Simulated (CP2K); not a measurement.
# GaAs (P6_3mc) in CP2K: equation of state

How stiff is GaAs in PBE, and what volume does it want? The cell is scaled to several volumes.

Program: CP2K 2026.2. These are calculated values, not measurements. Logs are shortened: lines on timing, memory, paths and dates and some standing lists are left out, and cuts for length are marked.

## (1) Starting point

The structure is hexagonal, space group P6_3mc (No. 186). The conventional cell has a = 3.994 Å, b = 3.994 Å, c = 6.586 Å, α = 90.00°, β = 90.00°, γ = 120.00°. As (site symmetry 3m) is surrounded by 4 Ga at 2.45 to 2.46 Å. Ga (site symmetry 3m) is surrounded by 4 As at 2.45 to 2.46 Å.

Measurements of this composition are mostly on another form, of space group No. 216.

## (2) Single point, PBE, 22.74 Å³/atom

The input, gaas_eos.inp:

```
&GLOBAL
  PROJECT gaas_eos
  RUN_TYPE ENERGY_FORCE
  PRINT_LEVEL LOW
&END GLOBAL
&FORCE_EVAL
  METHOD QS
  STRESS_TENSOR ANALYTICAL
  &DFT
    BASIS_SET_FILE_NAME BASIS_MOLOPT_UZH
    POTENTIAL_FILE_NAME POTENTIAL_UZH
    &MGRID
      CUTOFF 450
      REL_CUTOFF 60
      NGRIDS 4
    &END MGRID
    &QS
      METHOD GPW
      EPS_DEFAULT 1.0E-10
    &END QS
    &KPOINTS
      SCHEME MONKHORST-PACK 8 8 4
      GAMMA_CENTERED T
      SYMMETRY T
      SYMMETRY_BACKEND SPGLIB
    &END KPOINTS
    &SCF
      SCF_GUESS ATOMIC
      EPS_SCF 1.0E-6
      MAX_SCF 100
      ADDED_MOS 14
      CHOLESKY OFF
      EPS_EIGVAL 1.0E-7
      &DIAGONALIZATION ON
        ALGORITHM STANDARD
      &END DIAGONALIZATION
      &MIXING ON
        METHOD BROYDEN_MIXING
        ALPHA 0.4
        BETA 1.5
        NBUFFER 8
      &END MIXING
      &SMEAR ON
        METHOD FERMI_DIRAC
        ELECTRONIC_TEMPERATURE [K] 580.226
      &END SMEAR
    &END SCF
    &XC
      &XC_FUNCTIONAL PBE
      &END XC_FUNCTIONAL
    &END XC
    &PRINT
      &KPOINTS ON
      &END KPOINTS
      &MULLIKEN ON
      &END MULLIKEN
      &MO ON
        ENERGIES T
        OCCUPATION_NUMBERS T
        &EACH
          QS_SCF 0
        &END EACH
        ADD_LAST NUMERIC
      &END MO
    &END PRINT
  &END DFT
  &SUBSYS
    &CELL
      ABC 3.9935904432 3.9935904432 6.5861091900
      ALPHA_BETA_GAMMA 90.0000000000 90.0000000000 120.0000000002
      PERIODIC XYZ
    &END CELL
    &COORD
      As  1.9967952218 1.1528502586 5.7563641512
      As  -0.0000000002 2.3057005175 2.4633095562
      Ga  1.9967952218 1.1528502586 3.2929498759
      Ga  -0.0000000002 2.3057005175 6.5860044709
    &END COORD
    &KIND As
      BASIS_SET TZVP-MOLOPT-PBE-GTH-q5
      POTENTIAL GTH-PBE-q5
    &END KIND
    &KIND Ga
      BASIS_SET TZVP-MOLOPT-PBE-GTH-q13
      POTENTIAL GTH-PBE-q13
    &END KIND
    &PRINT
      &ATOMIC_COORDINATES ON
      &END ATOMIC_COORDINATES
      &CELL ON
      &END CELL
    &END PRINT
  &END SUBSYS
  &PRINT
    &FORCES ON
    &END FORCES
    &STRESS_TENSOR ON
    &END STRESS_TENSOR
  &END PRINT
&END FORCE_EVAL
```

Potentials or basis: POTENTIAL_UZH As GTH-PBE-q5, Ga GTH-PBE-q13; TZVP-MOLOPT-PBE-GTH basis.

Command:

```console
> OMP_NUM_THREADS=2 cp2k.psmp -i gaas_eos.inp -o gaas_eos.out
```

gaas_eos.out:

```text

 CP2K| version string:                                       CP2K version 2026.2
 CP2K| Input file name                                              gaas_eos.inp

 GLOBAL| Force Environment number                                              1
 GLOBAL| Basis set file name                                    BASIS_MOLOPT_UZH
 GLOBAL| Potential file name                                       POTENTIAL_UZH
 GLOBAL| MM Potential file name                                     MM_POTENTIAL
 GLOBAL| Coordinate file name                                      __STD_INPUT__
 GLOBAL| Method name                                                        CP2K
 GLOBAL| Project name                                                   gaas_eos
 GLOBAL| Run type                                                   ENERGY_FORCE
 GLOBAL| FFT library                                                       FFTW3
[... 5 lines left out ...]
 GLOBAL| Global print level                                                  LOW
 GLOBAL| Total number of message passing processes                             1
 GLOBAL| Number of threads for this process                                    2
 GLOBAL| CPU model name                                                  UNKNOWN

 CELL| Volume [angstrom^3]:                                            90.967573
 CELL| Vector a [angstrom]:       3.994     0.000     0.000   |a| =     3.993590
 CELL| Vector b [angstrom]:      -1.997     3.459     0.000   |b| =     3.993590
 CELL| Vector c [angstrom]:       0.000     0.000     6.586   |c| =     6.586109
 CELL| Angle (b,c), alpha [degree]:                                    90.000000
 CELL| Angle (a,c), beta  [degree]:                                    90.000000
 CELL| Angle (a,b), gamma [degree]:                                   120.000000
 CELL| Numerically orthorhombic:                                              NO
 CELL| Periodicity                                                           XYZ

 CELL_REF| Volume [angstrom^3]:                                        90.967573
 CELL_REF| Vector a [angstrom     3.994     0.000     0.000   |a| =     3.993590
 CELL_REF| Vector b [angstrom    -1.997     3.459     0.000   |b| =     3.993590
 CELL_REF| Vector c [angstrom     0.000     0.000     6.586   |c| =     6.586109
 CELL_REF| Angle (b,c), alpha [degree]:                                90.000000
 CELL_REF| Angle (a,c), beta  [degree]:                                90.000000
 CELL_REF| Angle (a,b), gamma [degree]:                               120.000000
 CELL_REF| Numerically orthorhombic:                                          NO
 CELL_REF| Periodicity                                                       XYZ

[... 9 lines left out ...]

  Total number of            - Atomic kinds:                                   2
                             - Atoms:                                          4
                             - Shell sets:                                     4
                             - Shells:                                        34
                             - Primitive Cartesian functions:                 20
                             - Cartesian basis functions:                    116
[... 103 lines left out ...]
    10 Broy./Diag. 0.40E+00    4.2     0.00010544      -161.8628373187  2.57E-06
    11 Broy./Diag. 0.40E+00    4.2     0.00006634      -161.8625014378  3.36E-04
    12 Broy./Diag. 0.40E+00    4.2     0.00000810      -161.8624179420  8.35E-05
    13 Broy./Diag. 0.40E+00    4.2     0.00001137      -161.8623680088  4.99E-05
    14 Broy./Diag. 0.40E+00    4.2     0.00000248      -161.8623662110  1.80E-06
    15 Broy./Diag. 0.40E+00    4.2     0.00000255      -161.8623745527 -8.34E-06
    16 Broy./Diag. 0.40E+00    4.2     0.00000129      -161.8623778875 -3.33E-06
    17 Broy./Diag. 0.40E+00    4.2     0.00000026      -161.8623787576 -8.70E-07

  *** SCF run converged in    17 steps ***

  Electronic density on regular grids:        -35.9999999260        0.0000000740
  Core density on regular grids:               35.9999999956       -0.0000000044
  Total charge density on r-space grids:        0.0000000697
  Total charge density g-space grids:           0.0000000697

  Overlap energy of the core charge distribution:               0.00000000994889
  Self energy of the core charge distribution:               -221.68208511689238
  Core Hamiltonian energy:                                     64.66389171992972
  Hartree energy:                                              18.77386423810455
  Exchange-correlation energy:                                -23.61804637567782
  Electronic entropic energy:                                  -0.00000323301677
  Fermi energy:                                                 0.16750559359494

  Total energy:                                              -161.86237875760946
  Total energy (extrapolated to T->0):                       -161.86237714110106

 MO| EIGENVALUES AND OCCUPATION NUMBERS FOR K POINT 1
 MO|
 MO|  Index      Eigenvalue [a.u.]        Eigenvalue [eV]             Occupation
 MO|      1              -0.394062             -10.722974               2.000000
 MO|      2              -0.393804             -10.715949               2.000000
 MO|      3              -0.389967             -10.611533               2.000000
 MO|      4              -0.389482             -10.598339               2.000000
 MO|      5              -0.389311             -10.593700               2.000000
 MO|      6              -0.389241             -10.591780               2.000000
[... 527 lines left out ...]
 MO|     31               0.614420              16.719228               0.000000
 MO|     32               0.636400              17.317322               0.000000
 MO| Sum:                                                              36.000000
 MO| E(Fermi):            0.167506 a.u.          4.558059 eV
 MO| Band gap:            0.180365 a.u.          4.907975 eV

 [... the levels of further k-points ...]

 !-----------------------------------------------------------------------------!
                     Mulliken Population Analysis

 #  Atom  Element  Kind  Atomic population                           Net charge
       1     As       1          4.706319                              0.293681
       2     As       1          4.706311                              0.293689
       3     Ga       2         13.293685                             -0.293685
       4     Ga       2         13.293685                             -0.293685
 # Total charge                             36.000000                  0.000000

 !-----------------------------------------------------------------------------!

 ENERGY| Total FORCE_EVAL ( QS ) energy [hartree]           -161.862379125659288

 FORCES| Atomic forces [hartree/bohr]
 FORCES|   Atom     x               y               z               |f|
 FORCES|      1  2.39453104E-05 -1.39605841E-05 -4.08086018E-04   4.09026251E-04
 FORCES|      2 -2.39454351E-05  1.39608904E-05 -4.08031132E-04   4.08971509E-04
 FORCES|      3 -2.57971331E-05  1.46056894E-05  1.46175930E-03   1.46205987E-03
 FORCES|      4  2.57972721E-05 -1.46060087E-05  1.46176990E-03   1.46207047E-03
 FORCES| Sum     1.42431573E-11 -1.29404189E-11  2.10741204E-03
 FORCES| Total atomic force                                       2.10741204E-03

 STRESS| Analytical stress tensor [bar]
 STRESS|                        x                   y                   z
 STRESS|      x        3.46891018442E+04  -2.82266962907E+02   8.43041498492E-05
 STRESS|      y       -2.82266962907E+02   3.43637012832E+04   3.52062790860E-04
 STRESS|      z        8.43041498492E-05   3.52062790860E-04   3.49438413606E+04
 STRESS| 1/3 Trace                                             3.46655481627E+04
 STRESS| Determinant                                           4.16518798588E+13

 STRESS| Eigenvectors and eigenvalues of the analytical stress tensor [bar]
 STRESS|                        1                   2                   3
 STRESS| Eigenvalues   3.42006009811E+04   3.48522021463E+04   3.49438413606E+04
 STRESS|      x           0.500306858635      0.865848166368     -0.000000740971
 STRESS|      y           0.865848166368     -0.500306858635      0.000000967377
 STRESS|      z          -0.000000466889      0.000001125553      0.999999999999
```

Wall time 80 s (2 threads of Arm Neoverse N1, shared host); peak memory 0.46 GiB.

Results:

| Property | Result |
| --- | --- |
| Free energy | -4404.4993 eV |
| Pressure | 3.5 GPa |
| Band gap on the k mesh | 0.42 eV, direct |
| Mulliken charges | As +0.29; Ga -0.29 e |

Caveat: Mulliken charges move with the basis; the basis of atomic orbitals isn't converged, which shifts pressures, moduli and gaps.

## (3) Single point, PBE, 22.29 Å³/atom (volume scaled by 0.98)

Edit gaas_eos.inp of step 2 so:

```diff
@@ -11,2 +11,3 @@
     POTENTIAL_FILE_NAME POTENTIAL_UZH
+    WFN_RESTART_FILE_NAME previous-RESTART.kp
     &MGRID
@@ -27,3 +28,3 @@
     &SCF
-      SCF_GUESS ATOMIC
+      SCF_GUESS RESTART
       EPS_SCF 1.0E-6
@@ -68,4 +69,4 @@
     &CELL
-      ABC 3.9935904432 3.9935904432 6.5861091900
-      ALPHA_BETA_GAMMA 90.0000000000 90.0000000000 120.0000000002
+      ABC 3.9667870152 3.9667870151 6.5419057830
+      ALPHA_BETA_GAMMA 90.0000000000 90.0000000000 120.0000000005
       PERIODIC XYZ
@@ -73,6 +74,6 @@
     &COORD
-      As  1.9967952218 1.1528502586 5.7563641512
-      As  -0.0000000002 2.3057005175 2.4633095562
-      Ga  1.9967952218 1.1528502586 3.2929498759
-      Ga  -0.0000000002 2.3057005175 6.5860044709
+      As  1.9833935078 1.1451127754 5.7177296706
+      As  -0.0000000002 2.2902255511 2.4467767791
+      Ga  1.9833935078 1.1451127754 3.2708488752
+      Ga  -0.0000000002 2.2902255511 6.5418017667
     &END COORD
```

Potentials or basis: POTENTIAL_UZH As GTH-PBE-q5, Ga GTH-PBE-q13; TZVP-MOLOPT-PBE-GTH basis.

Command:

```console
> OMP_NUM_THREADS=2 cp2k.psmp -i gaas_eos.inp -o gaas_eos.out
```

Run time: 57 s. Hardware: 2 threads of Arm Neoverse N1, shared host; peak memory 0.46 GiB.

It converged, with:

```
Free energy            : -4404.4512 eV
Pressure               : 5.0 GPa
Band gap on the k mesh : 0.57 eV, direct
Mulliken charges       : As +0.32; Ga -0.32 e
```

Caveat: Mulliken charges move with the basis; the basis of atomic orbitals isn't converged, which shifts pressures, moduli and gaps.

## (4) Single point, PBE, 23.20 Å³/atom (volume scaled by 1.02)

Edit gaas_eos.inp of step 3 so:

```diff
@@ -69,4 +69,4 @@
     &CELL
-      ABC 3.9667870152 3.9667870151 6.5419057830
-      ALPHA_BETA_GAMMA 90.0000000000 90.0000000000 120.0000000005
+      ABC 4.0200388328 4.0200388328 6.6297270783
+      ALPHA_BETA_GAMMA 90.0000000000 90.0000000000 120.0000000000
       PERIODIC XYZ
@@ -74,6 +74,6 @@
     &COORD
-      As  1.9833935078 1.1451127754 5.7177296706
-      As  -0.0000000002 2.2902255511 2.4467767791
-      Ga  1.9833935078 1.1451127754 3.2708488752
-      Ga  -0.0000000002 2.2902255511 6.5418017667
+      As  2.0100194166 1.1604852510 5.7944868791
+      As  -0.0000000002 2.3209705024 2.4796233399
+      Ga  2.0100194166 1.1604852510 3.3147581265
+      Ga  -0.0000000002 2.3209705024 6.6296216656
     &END COORD
```

Command:

```console
> OMP_NUM_THREADS=2 cp2k.psmp -i gaas_eos.inp -o gaas_eos.out
```

It took 54 s on 2 threads of Arm Neoverse N1, shared host; peak memory 0.46 GiB.

The run converged. Its results:

- Free energy: -4404.5305 eV
- Pressure: 2.1 GPa
- Band gap on the k mesh: 0.28 eV, direct
- Mulliken charges: As +0.27; Ga -0.27 e

Caveat: Mulliken charges move with the basis; the basis of atomic orbitals isn't converged, which shifts pressures, moduli and gaps.

## (5) Single point, PBE, 21.83 Å³/atom (volume scaled by 0.96)

Edit gaas_eos.inp of step 4 so:

```diff
@@ -69,4 +69,4 @@
     &CELL
-      ABC 4.0200388328 4.0200388328 6.6297270783
-      ALPHA_BETA_GAMMA 90.0000000000 90.0000000000 120.0000000000
+      ABC 3.9396163884 3.9396163884 6.4970968029
+      ALPHA_BETA_GAMMA 90.0000000000 90.0000000000 120.0000000001
       PERIODIC XYZ
@@ -74,6 +74,6 @@
     &COORD
-      As  2.0100194166 1.1604852510 5.7944868791
-      As  -0.0000000002 2.3209705024 2.4796233399
-      Ga  2.0100194166 1.1604852510 3.3147581265
-      Ga  -0.0000000002 2.3209705024 6.6296216656
+      As  1.9698081944 1.1372692911 5.6785659096
+      As  -0.0000000002 2.2745385824 2.4300175081
+      Ga  1.9698081944 1.1372692911 3.2484450976
+      Ga  -0.0000000002 2.2745385824 6.4969934991
     &END COORD
```

Command:

```console
> OMP_NUM_THREADS=2 cp2k.psmp -i gaas_eos.inp -o gaas_eos.out
```

Wall time 56 s (2 threads of Arm Neoverse N1, shared host); peak memory 0.46 GiB.

The run converged. Its results:

```yaml
Free_energy: -4404.3841 eV
Pressure: 6.8 GPa
Band_gap_on_the_k_mesh: 0.73 eV, direct
Mulliken_charges: As +0.35; Ga -0.35 e
```

Caveat: Mulliken charges move with the basis; the basis of atomic orbitals isn't converged, which shifts pressures, moduli and gaps.

## (6) Single point, PBE, 23.65 Å³/atom (volume scaled by 1.04)

Edit gaas_eos.inp of step 5 so:

```diff
@@ -69,4 +69,4 @@
     &CELL
-      ABC 3.9396163884 3.9396163884 6.4970968029
-      ALPHA_BETA_GAMMA 90.0000000000 90.0000000000 120.0000000001
+      ABC 4.0461437125 4.0461437125 6.6727784604
+      ALPHA_BETA_GAMMA 90.0000000000 90.0000000000 120.0000000005
       PERIODIC XYZ
@@ -74,6 +74,6 @@
     &COORD
-      As  1.9698081944 1.1372692911 5.6785659096
-      As  -0.0000000002 2.2745385824 2.4300175081
-      Ga  1.9698081944 1.1372692911 3.2484450976
-      Ga  -0.0000000002 2.2745385824 6.4969934991
+      As  2.0230718564 1.1680210807 5.8321144716
+      As  -0.0000000002 2.3360421617 2.4957252414
+      Ga  2.0230718564 1.1680210807 3.3362831330
+      Ga  -0.0000000002 2.3360421617 6.6726723632
     &END COORD
```

Potentials or basis: POTENTIAL_UZH As GTH-PBE-q5, Ga GTH-PBE-q13; TZVP-MOLOPT-PBE-GTH basis.

Command:

```console
> OMP_NUM_THREADS=2 cp2k.psmp -i gaas_eos.inp -o gaas_eos.out
```

It took 58 s on 2 threads of Arm Neoverse N1, shared host; peak memory 0.46 GiB.

It converged, with:

```yaml
Free_energy: -4404.5467 eV
Pressure: 0.8 GPa
Band_gap_on_the_k_mesh: 0.14 eV, direct
Mulliken_charges: As +0.24; Ga -0.24 e
```

Caveat: Mulliken charges move with the basis; the basis of atomic orbitals isn't converged, which shifts pressures, moduli and gaps.

## (7) Single point, PBE, 21.38 Å³/atom (volume scaled by 0.94)

Edit gaas_eos.inp of step 6 so:

```diff
@@ -69,4 +69,4 @@
     &CELL
-      ABC 4.0461437125 4.0461437125 6.6727784604
-      ALPHA_BETA_GAMMA 90.0000000000 90.0000000000 120.0000000005
+      ABC 3.9120657221 3.9120657221 6.4516610730
+      ALPHA_BETA_GAMMA 90.0000000000 90.0000000000 119.9999999995
       PERIODIC XYZ
@@ -74,6 +74,6 @@
     &COORD
-      As  2.0230718564 1.1680210807 5.8321144716
-      As  -0.0000000002 2.3360421617 2.4957252414
-      Ga  2.0230718564 1.1680210807 3.3362831330
-      Ga  -0.0000000002 2.3360421617 6.6726723632
+      As  1.9560328613 1.1293160988 5.6388543592
+      As  -0.0000000002 2.2586321978 2.4130238227
+      Ga  1.9560328613 1.1293160988 3.2257279551
+      Ga  -0.0000000002 2.2586321978 6.4515584916
     &END COORD
```

Command:

```console
> OMP_NUM_THREADS=2 cp2k.psmp -i gaas_eos.inp -o gaas_eos.out
```

It took 63 s on 2 threads of Arm Neoverse N1, shared host; peak memory 0.47 GiB.

It converged, with:

| Item | Value |
| --- | --- |
| Free energy | -4404.2958 eV |
| Pressure | 8.8 GPa |
| Band gap on the k mesh | 0.83 eV, direct |
| Mulliken charges | As +0.38; Ga -0.38 e |

Caveat: Mulliken charges move with the basis; the basis of atomic orbitals isn't converged, which shifts pressures, moduli and gaps.

## (8) Single point, PBE, 24.11 Å³/atom (volume scaled by 1.06)

Edit gaas_eos.inp of step 7 so:

```diff
@@ -69,4 +69,4 @@
     &CELL
-      ABC 3.9120657221 3.9120657221 6.4516610730
-      ALPHA_BETA_GAMMA 90.0000000000 90.0000000000 119.9999999995
+      ABC 4.0719160234 4.0719160234 6.7152813800
+      ALPHA_BETA_GAMMA 90.0000000000 90.0000000000 120.0000000003
       PERIODIC XYZ
@@ -74,6 +74,6 @@
     &COORD
-      As  1.9560328613 1.1293160988 5.6388543592
-      As  -0.0000000002 2.2586321978 2.4130238227
-      Ga  1.9560328613 1.1293160988 3.2257279551
-      Ga  -0.0000000002 2.2586321978 6.4515584916
+      As  2.0359580119 1.1754609060 5.8692626991
+      As  -0.0000000002 2.3509218123 2.5116220091
+      Ga  2.0359580119 1.1754609060 3.3575339170
+      Ga  -0.0000000002 2.3509218123 6.7151746070
     &END COORD
```

Command:

```console
> OMP_NUM_THREADS=2 cp2k.psmp -i gaas_eos.inp -o gaas_eos.out
```

It took 56 s on 2 threads of Arm Neoverse N1, shared host; peak memory 0.45 GiB.

The run converged. Its results:

```
Free energy            : -4404.5495 eV
Pressure               : -0.3 GPa
Band gap on the k mesh : none (metal or under the smearing width)
Mulliken charges       : As +0.22; Ga -0.22 e
```

Caveat: Mulliken charges move with the basis; the basis of atomic orbitals isn't converged, which shifts pressures, moduli and gaps.

## (9) Equation of state, PBE

Potentials or basis: POTENTIAL_UZH As GTH-PBE-q5, Ga GTH-PBE-q13; TZVP-MOLOPT-PBE-GTH basis.

No new run: the results of the series are fitted here.

Results:

* Equilibrium volume: 23.98 Å³/atom
* Bulk modulus at fixed shape and positions: 57 GPa
* Pressure derivative of the bulk modulus: 5.0

Energy against volume, from the lowest point:
| volume (Å³/atom) | energy (meV/atom) |
| --- | --- |
| 21.377 | 63.44 |
| 21.832 | 41.37 |
| 22.287 | 24.58 |
| 22.742 | 12.55 |
| 23.197 | 4.74 |
| 23.652 | 0.71 |
| 24.106 | 0.00 |

Caveat: the cell was scaled at fixed shape and fractional positions, which overstates the stiffness of a crystal with free parameters, most of all of layers and chains; the basis of atomic orbitals isn't converged, which shifts pressures, moduli and gaps.
